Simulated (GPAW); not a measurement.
# BW (P1) in GPAW: single point with PBE

Aim: the single point of BW with PBE.

Program: GPAW 26.7.0. These are calculated values, not measurements. Logs are shortened: lines on timing, memory, paths and dates and some standing lists are left out, and cuts for length are marked. The log counts tension as positive stress, the text compression.

## Step 1: The cell of the first run

The typed cell holds 4 atoms: a = 4.526 Å, b = 4.526 Å, c = 3.095 Å, α = 90.00°, β = 90.00°, γ = 139.11°.

The cell comes from a database or a generator and needn't be the stable form of this composition.

## Step 2: Single point, PBE (atoms moved at random, drawn with an rms of 0.05 Å)

run.py

```python
from ase.dft.bandgap import bandgap
from ase.io import read, write
from ase.units import GPa
from gpaw import GPAW, PW

atoms = read('BW.xyz')

calc = GPAW(mode=PW(800),
            xc='PBE',
            kpts={'size': (9, 9, 9), 'gamma': True},
            occupations={'name': 'fermi-dirac', 'width': 0.05},
            nbands=33,
            convergence={'density': 1e-05, 'energy': 1e-05},
            maxiter=150,
            txt='gpaw.txt')
atoms.calc = calc
energy = atoms.get_potential_energy()
forces = atoms.get_forces()
stress = atoms.get_stress()
calc.write('gs.gpw')
write('result.traj', atoms)
print(f'Energy: {energy:.6f} eV')
print('Forces (eV/A):')
print(forces.round(4))
print('Stress (GPa):', (stress / GPa).round(3))
print('Fermi level:', round(calc.get_fermi_level(), 4), 'eV')
print(f'Gap: {bandgap(calc)[0]:.4f} eV, direct: {bandgap(calc, direct=True)[0]:.4f} eV')
```

BW.xyz

```xyz
4
Lattice="1.5809060600 -4.2411156800 0.0000000000 1.5809060600 4.2411156800 0.0000000000 0.0000000000 0.0000000000 3.0951265000" Properties=species:S:1:pos:R:3 pbc="T T T"
W      1.5908373119      2.9973152023      0.7898112851
W      1.5535200243     -3.0682393798      2.3082648704
B      1.5790516572      0.4826601700      0.7684549123
B      1.5358186192     -0.4699156173      2.2856673518
```

Potentials or basis: GPAW PAW data sets (gpaw-data 1.2.1), pw.

Command:

```sh
$ OMP_NUM_THREADS=1 python run.py
```

gpaw.txt:

```text
__  _  _
 | _ |_)|_||  |
 |__||  | ||/\| - 26.7.0

Input parameters:
  mode=PW(ecut=800.0),
  convergence={'density': 1e-05, 'energy': 1e-05},
  kpts=MonkhorstPack(size=(9, 9, 9), gamma=True),
  maxiter=150,
  nbands=33,
  occupations=Occupations(name='fermi-dirac', width=0.05),
  xc=XC(name='PBE')

Diagonalizing LCAO Hamiltonian
Converting LCAO to pw mode

         B W
       W B

Atoms  # Å, Bohr magnetons
|   | symbol |        x |         y |        z |    initial magnetic moments |
|---|--------|----------|-----------|----------|-----------------------------|
| 0 |      W | 1.590837 |  2.997315 | 0.789811 | ( 0.0000,  0.0000,  0.0000) |
| 1 |      W | 1.553520 | -3.068239 | 2.308265 | ( 0.0000,  0.0000,  0.0000) |
| 2 |      B | 1.579052 |  0.482660 | 0.768455 | ( 0.0000,  0.0000,  0.0000) |
| 3 |      B | 1.535819 | -0.469916 | 2.285667 | ( 0.0000,  0.0000,  0.0000) |

Unit cell  # Å
| periodic |        x |         y |        z |  lengths |     angles |
|----------|----------|-----------|----------|----------|------------|
|      yes | 1.580906 | -4.241116 | 0.000000 | 4.526182 |  90.000000 |
|      yes | 1.580906 |  4.241116 | 0.000000 | 4.526182 |  90.000000 |
|      yes | 0.000000 |  0.000000 | 3.095127 | 3.095127 | 139.113404 |

Number of symmetries: 1
Symmetry operations  # r_c * U_cc + t_c -> r_c
|   | kind |            matrix            |
|---|------|------------------------------|
| 0 |  E   |  1, 0, 0,  0, 1, 0,  0, 0, 1 |

BZ-sampling:
  Number of BZ points: 729
  Number of IBZ points: 365

  Monkhorst-Pack size: [9, 9, 9]
  Monkhorst-Pack shift: [0, 0, 0]

K-points  # in reciprocal-cell coordinates
|     |                                coordinates |     weight |
|-----|--------------------------------------------|------------|
|   0 | (  0.00000000,   0.00000000,   0.00000000) | 0.00137174 |
|   1 | (  0.00000000,   0.00000000,   0.11111111) | 0.00274348 |
|   2 | (  0.00000000,   0.00000000,   0.22222222) | 0.00274348 |
|   3 | (  0.00000000,   0.00000000,   0.33333333) | 0.00274348 |
|   4 | (  0.00000000,   0.00000000,   0.44444444) | 0.00274348 |
|   5 | (  0.00000000,   0.11111111,  -0.44444444) | 0.00274348 |
|   6 | (  0.00000000,   0.11111111,  -0.33333333) | 0.00274348 |
|   7 | (  0.00000000,   0.11111111,  -0.22222222) | 0.00274348 |
|   8 | (  0.00000000,   0.11111111,  -0.11111111) | 0.00274348 |
|   9 | (  0.00000000,   0.11111111,   0.00000000) | 0.00274348 |
| ... |                                            |            |
| 364 | (  0.44444444,   0.44444444,   0.44444444) | 0.00274348 |

Plane wave coefficients: 2158
Cutoff: 800.0 eV

Spin-components: 1 (collinear spins)
Bands:           33
Projectors:      22
Spin-degeneracy: 2
Datatype:        complex128

Parallelization:
  kpt:    1
  domain: 1
  band:   1

Density:
  Valence electrons: 34.0
  Components: 1
  Grid points: [30 30 21]
  Charge: 0.0  # |e|

Potential:
  Grid points: [30 30 21]

species:
  W:
    name:    Tungsten
    Z:       74.0
    valence: 14
    core:    60
    charge:  0.0  # [|e|]
    compensation charges:
      type: gauss
      rc: 0.40  # [Å]
      lmax: 2
    cutoffs:
      filter: 2.36  # [Å]
      core: 3.02  # [Å]
    projectors
    | kind |    occ | energy [eV] | rcut [Å] |
    |------|--------|-------------|----------|
    |   5s |  2.000 |     -78.830 |    1.344 |
    |   6s |  2.000 |      -5.697 |    1.344 |
    |   5p |  6.000 |     -43.233 |    1.355 |
    |   6p |  0.000 |      -1.367 |    1.355 |
    |   5d |  4.000 |      -4.494 |    1.228 |
    |    d |        |      22.717 |    1.228 |

    Using partial waves for W as LCAO basis

  B:
    name:    Boron
    Z:       5.0
    valence: 3
    core:    2
    charge:  0.0  # [|e|]
    compensation charges:
      type: gauss
      rc: 0.20  # [Å]
      lmax: 2
    cutoffs:
      filter: 1.14  # [Å]
      core: 1.38  # [Å]
    projectors
    | kind |    occ | energy [eV] | rcut [Å] |
    |------|--------|-------------|----------|
    |   2s |  2.000 |      -9.443 |    0.635 |
    |   2p |  1.000 |      -3.606 |    0.635 |
    |    s |        |      17.768 |    0.635 |
    |    p |        |      23.605 |    0.635 |
    |    d |        |       0.000 |    0.635 |

    Using partial waves for B as LCAO basis

Reference energy: -878882.322445  # eV

eigensolver:
  PPCG
  Converge bands: occupied
  niter=2

density mixing:
  MSR1-Mixer
  Pratt-step length: 0.05
  Maximum mixing coefficient: 0.75
  Old densities: 10
  SVD Regularization: 0.005
  Good broyden scale: 1.0
  Trust region scale: 1.0
  Backstep threshold: 4.0
  History deletion threshold: 6.0
  Fourier metric: weight=20.0, sigma=0.015

occupation numbers:
  Fermi-Dirac:
    width: 0.0500  # eV

poisson solver:
  ecut: 6400.0  # eV

xc functional:
  name: PBE with 2 nearest neighbor stencil

convergence criteria:
- Maximum integral of absolute [dens]ity change: 1e-05 electrons / valence electron
- Maximum [total energy] change in last 3 cyles: 1e-05 eV / valence electron
- Maximum integral of absolute [eigenst]ate change: 4e-08 eV^2 / valence electron
maximum number of iterations: 150

SCF iterations
|iter     | |      energy | eigst |  dens |
|---------|-|-------------|-------|-------|
|iter:   1| |  -39.775626 | +0.12 |       |
|iter:   2| |  -39.226076 | -2.49 | -1.06 |
|iter:   3| |  -37.915370 | -1.58 | -1.12 |
|iter:   4| |  -37.936695 | -3.22 | -1.82 |
|iter:   5| |  -37.953360 | -3.56 | -2.08 |
|iter:   6| |  -37.947356 | -3.85 | -2.17 |
|iter:   7| |  -37.947377 | -5.21 | -2.92 |
|iter:   8| |  -37.947379c| -6.57 | -3.63 |
|iter:   9| |  -37.947380c| -7.92c| -4.27 |
|iter:  10| |  -37.947380c| -7.81c| -4.77 |
|iter:  11| |  -37.947380c| -8.51c| -5.37c|

Converged in 11 steps
Energy contributions relative to reference atoms: (reference = -878882.322445)

Energy contributions:
  Kinetic:          32.339763
  Coulomb:         -31.431959
  Zero:             -0.000236
  External:          0.000000
  Xc:              -38.848591
  Entropy:          -0.012714
  Spinorbit:         0.000000
  ----------------------------
  Free energy:     -37.953737
  Extrapolated:    -37.947380

dipole moment: (-0.205047, -0.759830, -0.086692)  # |e|*Ang

Fermi level: 15.368
Eigenvalues  # (at kpt = [0.000, 0.000, 0.000])
| band index |      eig [eV] | occ [0-2] |
|------------|---------------|-----------|
|          0 |       -59.069 |     2.000 |
|        ... |               |           |
|          9 |         6.446 |     2.000 |
|         10 |         9.788 |     2.000 |
|         11 |        10.265 |     2.000 |
|         12 |        10.466 |     2.000 |
|         13 |        10.575 |     2.000 |
|         14 |        12.526 |     2.000 |
[... 8 lines left out ...]
|         23 |        22.548 |     0.000 |
|         24 |        22.679 |     0.000 |
|        ... |               |           |
|         32 |        33.434 |     0.000 |

No gap
No difference between direct/indirect transitions

Forces  # eV/Ang
|        x |        y |        z |
|----------|----------|----------|
| -0.55809 | -0.37437 | -0.54619 |  # W    0
|  0.18683 |  1.12158 |  0.19717 |  # W    1
| -0.13216 |  0.26617 | -0.22112 |  # B    2
|  0.50342 | -1.01342 |  0.57017 |  # B    3

Stress tensor  # eV/Ang^3
|         x |         y |         z |
|-----------|-----------|-----------|
| -0.033292 |  0.001287 | -0.002721 |
|  0.001287 | -0.045829 | -0.002329 |
| -0.002721 | -0.002329 | -0.021374 |

# Writing to gs.gpw (mode='')
```

Wall time 7.1 min (1 thread of Intel Xeon Platinum 8488C (Sapphire Rapids), shared host); peak memory 0.76 GiB.

What came out:

- Free energy: -37.9537 eV
- Pressure: 5.4 GPa
- Largest force: 1.267 eV/Å
- Band gap on the k mesh: none (metal or under the smearing width)

Forces in eV/Å, atoms in the order of the input:
```
W   -0.558 -0.374 -0.546
W    0.187  1.122  0.197
B   -0.132  0.266 -0.221
B    0.503 -1.013  0.570
```

Stress tensor (GPa, compression positive):
```
 5.33 -0.21  0.44
-0.21  7.34  0.37
 0.44  0.37  3.42
```

The run has no spin-orbit coupling, so splittings on W are missing.
